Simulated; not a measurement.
**PtSb: pressure against volume**

PtSb, P6_3/mmc, a = 4.171 Å, c = 5.468 Å. The structure is a COD entry; whether it is the stable form wasn't checked. The program: PBEsol, PAW, 420 eV, Γ-centred 12×12×8 mesh on 4 atoms, Gaussian smearing 0.10 eV; no spin polarisation. Shape and atoms are relaxed at each volume; pressure is positive in compression.

```
V (Å³/atom) P (GPa)
     18.124        ?
     18.742    16.86
     19.360    10.17
     19.978     4.62
     20.596    -0.01
     21.213    -3.86
     21.831    -7.06
     22.655   -10.49
```

Question: Take V0 = 20.596 Å³/atom, count pressures from its P0 = -0.01 GPa, fit the third-order Birch–Murnaghan form to the other rows, and predict the missing pressure.

Answer: With the Eulerian strain f = ½[(V0/V)^(2/3) − 1] and y = (P − P0)/[3f(1 + 2f)^(5/2)], the form is the line y = B0 + 1.5 B0 (B0′ − 4) f. Rows (f, y): 0.03245, 148.1; 0.02106, 145.3; 0.01026, 143.0; -0.00974, 138.4; -0.01904, 136.0; -0.03077, 133.1. Means f = 0.0007033, y = 140.65; Σ(Δf)² = 0.003003, ΣΔfΔy = 0.7066; the slope is their ratio. y = 140.5 + 235.3 f GPa, so B0 = 140.5 GPa and B0′ = 4 + 2 × (235.3)/(3 × 140.5) = 5.12. At V = 18.124, f = 0.04449, y = 150.97 and P = 24.93 GPa. The run gave 24.89 GPa, so the fit is 0.04 GPa too high, a small miss on the scale of the series.

Spin–orbit coupling is left out, which can shift energies with elements as heavy as these.

Cost: 8 runs of about 8.8 core-minutes in all, on Arm Neoverse V1 (shared hosts).